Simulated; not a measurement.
Crystal: Ti2Sn.

```
CELL_PARAMETERS angstrom
4.65300 0.00000 0.00000
-2.32650 4.02962 0.00000
0.00000 0.00000 5.70000
ATOMIC_POSITIONS crystal
Sn 0.66667 0.33333 0.75000
Sn 0.33333 0.66667 0.25000
Ti 0.00000 0.00000 0.50000
Ti 0.00000 0.00000 0.00000
Ti 0.66667 0.33333 0.25000
Ti 0.33333 0.66667 0.75000
```

Base run:

- Program: an electronic-structure code
- Functional: LDA
- Potentials or basis: built-in PAW
- Cutoff: 420 eV (not typed: the program's choice for these potentials)
- k mesh: 7 × 7 × 5
- Occupations: fermi-dirac, width 0.05 eV
- Spin: no spin polarisation

Its results: pressure -4.4 GPa.

**Question.** The run is repeated on the same cell with these changes: functional from LDA to PBEsol. What comes out?

**Answer.** Pressure -0.5 GPa.

PBEsol binds less tightly than LDA, so the same cell stands under more pressure.

Caveats: the PAW data sets come from PBE, with cores solved anew for the run's functional, which leaves a small shift of forces and pressure.

Wall time of the runs with 6 atoms in the input: PBEsol band structure, 24 s; LDA band structure, 43 s. They ran on 2 threads of Arm Neoverse N1. Each time covers all that its run computed. The hosts were shared with other jobs. The program was a development build.
